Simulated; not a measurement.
C₃N: course of a relaxation

These are results of DFT PBE+D3(BJ), scalar-relativistic, plane waves, PAW, not measurements. (420 eV cutoff, 8×4×4 k-mesh, Gaussian smearing of 0.02 eV, no spin polarisation)

What was changed: 6 of 8 N sites taken by C, cell and atoms relaxed.

Command:

```bash
dft run input.yaml --threads 1 --pin off --max-ram 2560MiB --backend cpu --events-out ev --progress --plain --runs-dir out
```

Input:

```yaml
crystal:
  lattice:
    - [-1.4156691258, -2.4520108525, 0.0]
    - [-4.2470073773, 2.4520108525, 0.0]
    - [0.0, 0.0, -4.9782195863]
  atoms:
    - { symbol: C, position: [0.0, 0.6666666667, 0.5910253301] }
    - { symbol: C, position: [0.5, 0.1666666667, 0.5910253301] }
    - { symbol: "N", position: [0.0, 0.6666666667, 0.9089746699] }
    - { symbol: C, position: [0.5, 0.1666666667, 0.9089746699] }
    - { symbol: "N", position: [0.0, 0.3333333333, 0.0910253301] }
    - { symbol: C, position: [0.5, 0.8333333333, 0.0910253301] }
    - { symbol: C, position: [0.0, 0.3333333333, 0.4089746699] }
    - { symbol: C, position: [0.5, 0.8333333333, 0.4089746699] }
basis:
  ecutwfc: 420
kpoints:
  mp_grid: { grid: [8, 4, 4] }
hamiltonian:
  xc: pbe
  dispersion: d3bj
scf:
  occupations: { method: gaussian, width: 0.02 }
output:
  forces: true
  stress: true
  eigenvalues: true
  write_density: true
  write_potential: true
  elf: true
  volumetric_format: npy
relax:
  adjacent_minimum: "off"
  f_tol: 0.015
  max_steps: 60
  cell: { stress_tol: 0.15 }
```

F is the free energy. Steps run on the plane waves of an earlier cell, but the last one, and at times one on the way, on a freshly chosen basis, so a repeated geometry can differ a little in energy.

At step 6 the energy rises: a step can overshoot before the optimiser corrects it.

Steps:

| step | F − F(1) (eV) | largest force component (eV/Å) | V (Å³/atom) | P (GPa) |
| --- | --- | --- | --- | --- |
| 1 | 0.0000 | 4.044 | 8.640 | -57.25 |
| 2 | -3.6897 | 3.784 | 8.068 | -57.35 |
| 3 | -7.8123 | 4.371 | 7.412 | -55.81 |
| 4 | -11.5598 | 2.622 | 6.636 | -37.31 |
| 5 | -12.9706 | 1.271 | 6.006 | -3.13 |
| 6 | -12.9513 | 1.500 | 5.923 | 0.48 |
| 7 | -13.1300 | 0.217 | 5.953 | -1.22 |
| 8 | -13.1429 | 0.057 | 5.913 | 0.43 |
| 9 | -13.1433 | 0.037 | 5.917 | 0.15 |
| 10 | -13.1434 | 0.004 | 5.918 | 0.05 |
| 11 | -13.1150 | 0.004 | 5.918 | -0.74 |
| 12 | -13.1158 | 0.007 | 5.908 | -0.03 |
| 13 | -13.1152 | 0.007 | 5.908 | -0.05 |

Relaxed structure:

```yaml
crystal:
  lattice:
    - [-1.22542, -2.12249, 0.00000]
    - [-4.05421, 2.34070, 0.16352]
    - [0.14375, -0.08300, -4.12498]
  atoms:
    - { symbol: C, position: [0.00000, 0.67805, 0.54481] }
    - { symbol: C, position: [0.50000, 0.16737, 0.58312] }
    - { symbol: N, position: [0.00000, 0.72541, 0.89198] }
    - { symbol: C, position: [0.50000, 0.15444, 0.96175] }
    - { symbol: N, position: [0.00000, 0.27459, 0.10802] }
    - { symbol: C, position: [0.50000, 0.84556, 0.03825] }
    - { symbol: C, position: [0.00000, 0.32195, 0.45519] }
    - { symbol: C, position: [0.50000, 0.83263, 0.41688] }
```

It takes space group P2/m (No. 10, monoclinic). The conventional cell has a = 4.128 Å, b = 2.451 Å, c = 4.684 Å, α = 90.00°, β = 94.30°, γ = 90.00°. Around C (site symmetry m) lie 1 N at 1.43 Å and 2 C at 1.54 Å. Around C (site symmetry m) lie 4 C at 1.54 to 1.66 Å. N (site symmetry m) is surrounded by 3 C at 1.43 to 1.46 Å. Around C (site symmetry m) lie 2 N at 1.46 Å and 2 C at 1.50 to 1.57 Å.

The run converged. Time: 33 s on 1 thread of Intel(R) Xeon(R) 6975P-C (Granite Rapids), with other jobs on the host, peak memory 0.4 GiB.